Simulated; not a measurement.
## The bulk modulus of LiNbO3 from a series of volumes

Reference cell: a COD entry whose atoms were relaxed with PBE, the cell held.

Space group R-3:H (No. 148); a = 5.2120, c = 14.3560 Å, γ = 120.00°.

```
site  Wyckoff  site symmetry       x       y       z
  Li       6c             3.  0.0000  0.0000  0.6435
  Nb       6c             3.  0.0000  0.0000  0.8560
   O      18f              1  0.3615  0.9841  0.4223
```

One atom of each set is listed; the run and its k-mesh use a cell of 10 atoms with edges of 5.65, 5.65, 5.65 Å.

Method: Kohn–Sham DFT, PBE, plane waves and PAW, scalar-relativistic, 420 eV cutoff, Γ-centred 7×7×7 k-points, Fermi–Dirac smearing 0.02 eV.

The cell is scaled uniformly, and the ions relax again at each size.

| V/V₀ | pressure (GPa) | gap on the k-mesh (eV) |
| --- | --- | --- |
| 0.94 | ? | ? |
| 0.96 | 6.0 | 3.97 |
| 0.98 | 3.8 | 3.99 |
| 1.00 | 1.8 | 3.99 |
| 1.02 | 0.0 | 3.99 |
| 1.04 | -1.7 | 3.98 |
| 1.06 | -3.2 | 3.98 |

Problem. Estimate the row at V/V₀ = 0.94 and the bulk modulus.

Solution. pressure (GPa): 8.5; gap on the k-mesh (eV): 3.95. Worked: a parabola in ln(V/V₀) through the other 6 rows gives 8.5 GPa there. It crosses zero pressure at V/V₀ = 1.020, the equilibrium volume of this functional, where the bulk modulus is B = −dP/d ln V = 89 GPa. The shape of the cell is held, so in this non-cubic crystal both values are those of uniform scaling, and B is an upper bound to the hydrostatic one. The gap hardly moves (3.95 to 3.99 eV).

PBE gaps are too small, by a third to a half in many semiconductors; their changes with volume are better.

Time and hardware: 7 timed runs behind this (inputs of 10 atoms) took 8.8 to 18 s of wall time each (median 11 s), on 4 threads of Intel Xeon Platinum 8488C (Sapphire Rapids). Launch command: `dft run input.yaml --threads 4 --pin off --max-ram 8192MiB --backend cpu --events-out ev --progress --plain --runs-dir out`. The hosts were shared with other jobs. The program was a development build.
